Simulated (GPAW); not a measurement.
# Cu2O (Cuprite) (Pn-3m) in GPAW: a series of runs

Aim: see how the results for Cu2O (Cuprite) move with the level of theory and the settings. Levels: PBEint, LDA. Tasks: band structure.

Everything below comes from runs of GPAW 26.7.0. Logs are shortened: lines on timing, memory, paths and dates and some standing lists are left out, and cuts for length are marked. The log counts tension as positive stress, the text compression.

**The experiment to reproduce.**

“Importance of surface oxygen vacancies for ultrafast hot carrier relaxation and transport in Cu2O”, 2021, arxiv:2103.03167 quotes, for a bulk crystal of Cu2O: band gap 2.17 eV (direct).

The runs below are set against these values where they give the same quantity.

**1. The crystal as given**

The structure is cubic, space group Pn-3m (No. 224). The conventional cell has a = 4.260 Å, b = 4.260 Å, c = 4.260 Å, α = 90.00°, β = 90.00°, γ = 90.00°. Around Cu (site symmetry -3m) lie 2 O at 1.84 Å. Around O (site symmetry -43m) lie 4 Cu at 1.84 Å.

**2. Band structure, PBEint**

run.py reads:

```python
from ase.dft.bandgap import bandgap
from ase.io import write
from ase.spacegroup import crystal
from ase.units import GPa
from gpaw import GPAW, PW, setup_paths

setup_paths.insert(0, '.')

# Cu 4b
# O 2a
atoms = crystal(['Cu', 'O'],
                basis=[[0.75, 0.25, 0.75],
                       [0.5, 0.5, 0.5]],
                spacegroup=224, setting=1,  # Pn-3m
                cellpar=[4.26, 4.26, 4.26, 90.0, 90.0, 90.0],
                primitive_cell=True)

calc = GPAW(mode=PW(800),
            xc='GGA_X_PBEINT+GGA_C_PBEINT',
            kpts={'size': (5, 5, 5), 'gamma': True},
            occupations={'name': 'fermi-dirac', 'width': 0.05},
            nbands=51,
            convergence={'density': 1e-05, 'energy': 1e-05},
            maxiter=150,
            txt='gpaw.txt')
atoms.calc = calc
energy = atoms.get_potential_energy()
forces = atoms.get_forces()
stress = atoms.get_stress()
calc.write('gs.gpw')
write('result.traj', atoms)
print(f'Energy: {energy:.6f} eV')
print('Forces (eV/A):')
print(forces.round(4))
print('Stress (GPa):', (stress / GPa).round(3))
print('Fermi level:', round(calc.get_fermi_level(), 4), 'eV')
print(f'Gap: {bandgap(calc)[0]:.4f} eV, direct: {bandgap(calc, direct=True)[0]:.4f} eV')

path = atoms.cell.bandpath('GXMGRX,MR', npoints=80, eps=1e-4)
bs_calc = calc.fixed_density(kpts=path, symmetry='off', nbands=72,
                             convergence={'bands': 'CBM+6.0', 'eigenstates': 1e-6}, txt='bands.txt')
bs = bs_calc.band_structure()
bs.write('bs.json')
print(f'Gap on the path: {bandgap(bs_calc)[0]:.4f} eV')
```

Potentials or basis: PAW data sets generated in the run's folder for this functional, pw.

Started as:

```console
> gpaw-setup -f GGA_X_PBEINT+GGA_C_PBEINT Cu O
> OMP_NUM_THREADS=1 python run.py
```

gpaw.txt:

```text
__  _  _
 | _ |_)|_||  |
 |__||  | ||/\| - 26.7.0

Input parameters:
  mode=PW(ecut=800.0),
  convergence={'density': 1e-05, 'energy': 1e-05},
  kpts=MonkhorstPack(size=(5, 5, 5), gamma=True),
  maxiter=150,
  nbands=51,
  occupations=Occupations(name='fermi-dirac', width=0.05),
  xc=XC(name='GGA_X_PBEINT+GGA_C_PBEINT')

Diagonalizing LCAO Hamiltonian
Converting LCAO to pw mode
    .---------.
   /|         |
  / | Cu      |
 *  |         |
 |  |  O CuCu |
 |  .---------.
 | /Cu       /
 |/         /
 O---------*

Atoms  # Å, Bohr magnetons
|   | symbol |        x |        y |        z |    initial magnetic moments |
|---|--------|----------|----------|----------|-----------------------------|
| 0 |     Cu | 3.195000 | 1.065000 | 3.195000 | ( 0.0000,  0.0000,  0.0000) |
| 1 |     Cu | 1.065000 | 3.195000 | 3.195000 | ( 0.0000,  0.0000,  0.0000) |
| 2 |     Cu | 1.065000 | 1.065000 | 1.065000 | ( 0.0000,  0.0000,  0.0000) |
| 3 |     Cu | 3.195000 | 3.195000 | 1.065000 | ( 0.0000,  0.0000,  0.0000) |
| 4 |      O | 2.130000 | 2.130000 | 2.130000 | ( 0.0000,  0.0000,  0.0000) |
| 5 |      O | 0.000000 | 0.000000 | 0.000000 | ( 0.0000,  0.0000,  0.0000) |

Unit cell  # Å
| periodic |        x |        y |        z |  lengths |    angles |
|----------|----------|----------|----------|----------|-----------|
|      yes | 4.260000 | 0.000000 | 0.000000 | 4.260000 | 90.000000 |
|      yes | 0.000000 | 4.260000 | 0.000000 | 4.260000 | 90.000000 |
|      yes | 0.000000 | 0.000000 | 4.260000 | 4.260000 | 90.000000 |

Number of symmetries: 24
Symmetry operations  # r_c * U_cc + t_c -> r_c
|    | kind |            matrix            |
|----|------|------------------------------|
|  0 |  E   |  1, 0, 0,  0, 1, 0,  0, 0, 1 |
|  1 |  σ   |  1, 0, 0,  0, 0, 1,  0, 1, 0 |
|  2 |  σ   |  1, 0, 0,  0, 0,-1,  0,-1, 0 |
|  3 |  C2  |  1, 0, 0,  0,-1, 0,  0, 0,-1 |
|  4 |  σ   |  0, 1, 0,  1, 0, 0,  0, 0, 1 |
|  5 |  C3  |  0, 1, 0,  0, 0, 1,  1, 0, 0 |
|  6 |  C3  |  0, 1, 0,  0, 0,-1, -1, 0, 0 |
|  7 |  S4  |  0, 1, 0, -1, 0, 0,  0, 0,-1 |
|  8 |  C3  |  0, 0, 1,  1, 0, 0,  0, 1, 0 |
|  9 |  σ   |  0, 0, 1,  0, 1, 0,  1, 0, 0 |
| 10 |  S4  |  0, 0, 1,  0,-1, 0, -1, 0, 0 |
| 11 |  C3  |  0, 0, 1, -1, 0, 0,  0,-1, 0 |
| 12 |  C3  |  0, 0,-1,  1, 0, 0,  0,-1, 0 |
| 13 |  σ   |  0, 0,-1,  0, 1, 0, -1, 0, 0 |
| 14 |  S4  |  0, 0,-1,  0,-1, 0,  1, 0, 0 |
| 15 |  C3  |  0, 0,-1, -1, 0, 0,  0, 1, 0 |
| 16 |  S4  |  0,-1, 0,  1, 0, 0,  0, 0,-1 |
| 17 |  C3  |  0,-1, 0,  0, 0, 1, -1, 0, 0 |
| 18 |  C3  |  0,-1, 0,  0, 0,-1,  1, 0, 0 |
| 19 |  σ   |  0,-1, 0, -1, 0, 0,  0, 0, 1 |
| 20 |  C2  | -1, 0, 0,  0, 1, 0,  0, 0,-1 |
| 21 |  S4  | -1, 0, 0,  0, 0, 1,  0,-1, 0 |
| 22 |  S4  | -1, 0, 0,  0, 0,-1,  0, 1, 0 |
| 23 |  C2  | -1, 0, 0,  0,-1, 0,  0, 0, 1 |

BZ-sampling:
  Number of BZ points: 125
  Number of IBZ points: 10

  Monkhorst-Pack size: [5, 5, 5]
  Monkhorst-Pack shift: [0, 0, 0]

K-points  # in reciprocal-cell coordinates
|   |                                coordinates |     weight |
|---|--------------------------------------------|------------|
| 0 | (  0.00000000,   0.00000000,   0.00000000) | 0.00800000 |
| 1 | (  0.20000000,   0.00000000,   0.00000000) | 0.04800000 |
| 2 | (  0.20000000,   0.20000000,   0.00000000) | 0.09600000 |
| 3 | (  0.20000000,   0.20000000,   0.20000000) | 0.06400000 |
| 4 | (  0.40000000,   0.00000000,   0.00000000) | 0.04800000 |
| 5 | (  0.40000000,   0.20000000,   0.00000000) | 0.19200000 |
| 6 | (  0.40000000,   0.20000000,   0.20000000) | 0.19200000 |
| 7 | (  0.40000000,   0.40000000,   0.00000000) | 0.09600000 |
| 8 | (  0.40000000,   0.40000000,   0.20000000) | 0.19200000 |
| 9 | (  0.40000000,   0.40000000,   0.40000000) | 0.06400000 |

Plane wave coefficients: 4000
Cutoff: 800.0 eV

Spin-components: 1 (collinear spins)
Bands:           51
Projectors:      34
Spin-degeneracy: 2
Datatype:        complex128

Parallelization:
  kpt:    1
  domain: 1
  band:   1

Density:
  Valence electrons: 56.0
  Components: 1
  Grid points: [28 28 28]
  Charge: 0.0  # |e|

Potential:
  Grid points: [28 28 28]

species:
  Cu:
    name:    Copper
    Z:       29.0
    valence: 11
    core:    18
    charge:  0.0  # [|e|]
    compensation charges:
      type: gauss
      rc: 0.33  # [Å]
      lmax: 2
    cutoffs:
      filter: 2.06  # [Å]
      core: 2.43  # [Å]
    projectors
    | kind |    occ | energy [eV] | rcut [Å] |
    |------|--------|-------------|----------|
    |   4s |  1.000 |      -4.509 |    1.164 |
    |   4p |  0.000 |      -0.625 |    1.164 |
    |   3d | 10.000 |      -4.975 |    1.058 |
    |    s |        |      22.702 |    1.164 |
    |    p |        |      26.586 |    1.164 |
    |    d |        |      22.236 |    1.058 |

    Using partial waves for Cu as LCAO basis

  O:
    name:    Oxygen
    Z:       8.0
    valence: 6
    core:    2
    charge:  0.0  # [|e|]
    compensation charges:
      type: gauss
      rc: 0.21  # [Å]
      lmax: 2
    cutoffs:
      filter: 1.17  # [Å]
      core: 0.83  # [Å]
    projectors
    | kind |    occ | energy [eV] | rcut [Å] |
    |------|--------|-------------|----------|
    |   2s |  2.000 |     -23.826 |    0.688 |
    |   2p |  4.000 |      -8.913 |    0.598 |
    |    s |        |       3.386 |    0.688 |
    |    p |        |      18.299 |    0.598 |
    |    d |        |       0.000 |    0.619 |

    Using partial waves for O as LCAO basis

Reference energy: -184014.292326  # eV

eigensolver:
  PPCG
  Converge bands: occupied
  niter=2

density mixing:
  MSR1-Mixer
  Pratt-step length: 0.05
  Maximum mixing coefficient: 0.75
  Old densities: 10
  SVD Regularization: 0.005
  Good broyden scale: 1.0
  Trust region scale: 1.0
  Backstep threshold: 4.0
  History deletion threshold: 6.0
  Fourier metric: weight=20.0, sigma=0.015

occupation numbers:
  Fermi-Dirac:
    width: 0.0500  # eV

poisson solver:
  ecut: 6400.0  # eV

xc functional:
  name: GGA_X_PBEINT+GGA_C_PBEINT with 2 nearest neighbor stencil

convergence criteria:
- Maximum integral of absolute [dens]ity change: 1e-05 electrons / valence electron
- Maximum [total energy] change in last 3 cyles: 1e-05 eV / valence electron
- Maximum integral of absolute [eigenst]ate change: 4e-08 eV^2 / valence electron
maximum number of iterations: 150

SCF iterations
|iter     | |      energy | eigst |  dens |
|---------|-|-------------|-------|-------|
|iter:   1| |  -34.604031 | +0.41 |       |
|iter:   2| |  -32.148433 | -1.52 | -0.96 |
|iter:   3| |  -28.679780 | -1.17 | -1.07 |
|iter:   4| |  -28.626858 | -3.14 | -1.73 |
|iter:   5| |  -28.597685 | -3.52 | -1.89 |
|iter:   6| |  -28.596288 | -4.33 | -2.46 |
|iter:   7| |  -28.596325 | -5.63 | -3.11 |
|iter:   8| |  -28.596337c| -5.98 | -3.67 |
|iter:   9| |  -28.596326c| -6.49 | -3.95 |
|iter:  10| |  -28.596326c| -8.48c| -4.49 |
|iter:  11| |  -28.596326c| -7.45c| -4.66 |
|iter:  12| |  -28.596326c| -8.41c| -5.70c|

Converged in 12 steps
Energy contributions relative to reference atoms: (reference = -184014.292326)

Energy contributions:
  Kinetic:         -18.695655
  Coulomb:           7.497243
  Zero:              0.789936
  External:          0.000000
  Xc:              -18.187772
  Entropy:          -0.000154
  Spinorbit:         0.000000
  ----------------------------
  Free energy:     -28.596403
  Extrapolated:    -28.596326

dipole moment: (-11.951640, -11.951640, -11.951640)  # |e|*Ang

Fermi level: 5.585
Eigenvalues  # (at kpt = [0.000, 0.000, 0.000])
| band index |      eig [eV] | occ [0-2] |
|------------|---------------|-----------|
|          0 |       -14.819 |     2.000 |
|        ... |               |           |
|         20 |         3.528 |     2.000 |
|         21 |         3.528 |     2.000 |
|         22 |         3.718 |     2.000 |
|         23 |         3.718 |     2.000 |
|         24 |         3.718 |     2.000 |
|         25 |         5.294 |     1.994 |
[... 8 lines left out ...]
|         34 |        14.577 |     0.000 |
|         35 |        14.577 |     0.000 |
|        ... |               |           |
|         50 |        28.504 |     0.000 |

Gap: 0.501 eV
Transition (v -> c):
  (s=0, k=0, n=27, [0.00, 0.00, 0.00]) -> (s=0, k=0, n=28, [0.00, 0.00, 0.00])
No difference between direct/indirect transitions

Forces  # eV/Ang
|        x |        y |        z |
|----------|----------|----------|
| -0.00001 |  0.00001 | -0.00001 |  # Cu   0
|  0.00001 | -0.00001 | -0.00001 |  # Cu   1
|  0.00001 |  0.00001 |  0.00001 |  # Cu   2
| -0.00001 | -0.00001 |  0.00001 |  # Cu   3
|  0.00000 |  0.00000 |  0.00000 |  # O    4
|  0.00000 |  0.00000 |  0.00000 |  # O    5

Stress tensor  # eV/Ang^3
|         x |         y |         z |
|-----------|-----------|-----------|
| -0.010313 |  0.000000 | -0.000000 |
|  0.000000 | -0.010313 |  0.000000 |
| -0.000000 |  0.000000 | -0.010313 |

# Writing to gs.gpw (mode='')
```

Wall time 4.1 min (1 thread of Arm Neoverse V2, shared host); peak memory 0.72 GiB.

What came out:

```yaml
Free_energy: -28.5964 eV
Pressure: 1.7 GPa
Band_gap_on_the_k_mesh: 0.50 eV, direct
Band_gap_along_the_path: 0.50 eV, direct
```

Levels at the corners of the path, in eV from the valence-band top:
| point | band 26 | band 27 | band 28 | band 29 | band 30 | band 31 |
| --- | --- | --- | --- | --- | --- | --- |
| Γ | 0.00 | 0.00 | 0.00 | 0.50 | 1.15 | 1.15 |
| X | -1.20 | -0.40 | -0.40 | 2.23 | 2.23 | 4.17 |
| M | -1.22 | -0.66 | -0.66 | 1.86 | 1.86 | 3.82 |
| Γ | 0.00 | 0.00 | 0.00 | 0.50 | 1.15 | 1.15 |
| R | -0.57 | -0.57 | -0.57 | 2.39 | 2.39 | 2.39 |
| X | -1.20 | -0.40 | -0.40 | 2.23 | 2.23 | 4.17 |
| M | -1.22 | -0.66 | -0.66 | 1.86 | 1.86 | 3.82 |
| R | -0.57 | -0.57 | -0.57 | 2.39 | 2.39 | 2.39 |

Caveat: with these Cu and Au data sets, volumes or pressures lay over 1.5 % or 2 GPa off other programs in two to four cells of ten.

**3. Band structure, LDA**

run.py: that of step 2 with these lines changed.

```diff
@@ -4,5 +4,3 @@
 from ase.units import GPa
-from gpaw import GPAW, PW, setup_paths
-
-setup_paths.insert(0, '.')
+from gpaw import GPAW, PW
 
@@ -18,3 +16,3 @@
 calc = GPAW(mode=PW(800),
-            xc='GGA_X_PBEINT+GGA_C_PBEINT',
+            xc='LDA',
             kpts={'size': (5, 5, 5), 'gamma': True},
```

Potentials or basis: the program's PAW data sets (release 1.2.1) made for this functional, pw.

Started as:

```console
> OMP_NUM_THREADS=1 python run.py
```

It took 4.2 min on 1 thread of Arm Neoverse V2, shared host; peak memory 0.72 GiB.

Results (log left out):

- Free energy: -32.7877 eV
- Pressure: -7.0 GPa
- Band gap on the k mesh: 0.54 eV, direct
- Band gap along the path: 0.54 eV, direct

Levels at the corners of the path, in eV from the valence-band top:
| point | band 25 | band 26 | band 27 | band 28 | band 29 | band 30 | band 31 | band 32 |
| --- | --- | --- | --- | --- | --- | --- | --- | --- |
| Γ | -1.57 | 0.00 | 0.00 | 0.00 | 0.54 | 1.23 | 1.23 | 7.88 |
| X | -1.19 | -1.19 | -0.40 | -0.40 | 2.28 | 2.28 | 4.23 | 4.23 |
| M | -1.20 | -1.20 | -0.66 | -0.66 | 1.91 | 1.91 | 3.86 | 3.86 |
| Γ | -1.57 | 0.00 | 0.00 | 0.00 | 0.54 | 1.23 | 1.23 | 7.88 |
| R | -1.02 | -0.57 | -0.57 | -0.57 | 2.46 | 2.46 | 2.46 | 4.86 |
| X | -1.19 | -1.19 | -0.40 | -0.40 | 2.28 | 2.28 | 4.23 | 4.23 |
| M | -1.20 | -1.20 | -0.66 | -0.66 | 1.91 | 1.91 | 3.86 | 3.86 |
| R | -1.02 | -0.57 | -0.57 | -0.57 | 2.46 | 2.46 | 2.46 | 4.86 |

Caveat: with these Cu and Au data sets, volumes or pressures lay over 1.5 % or 2 GPa off other programs in two to four cells of ten.

**4. Against experiment**

Step 2. Against the measured gap of Cu2O, 2.17 eV (direct; quoted in “Importance of surface oxygen vacancies for ultrafast hot carrier relaxation and transport in Cu2O”, 2021, arxiv:2103.03167), the calculated 0.50 eV is off by -1.67 eV. So large a miss can be the level of theory's own, or it may mean another phase, state or a wrong row. The value is that of PBEint, without temperature or zero-point motion.

Step 3. A measured gap of Cu2O is 2.17 eV (direct; quoted in “Importance of surface oxygen vacancies for ultrafast hot carrier relaxation and transport in Cu2O”, 2021, arxiv:2103.03167); the calculated 0.54 eV misses it by -1.63 eV. So large a miss can be the level of theory's own, or it may mean another phase, state or a wrong row. The value is that of LDA, without temperature or zero-point motion. Semilocal functionals fall short of measured gaps as a rule.
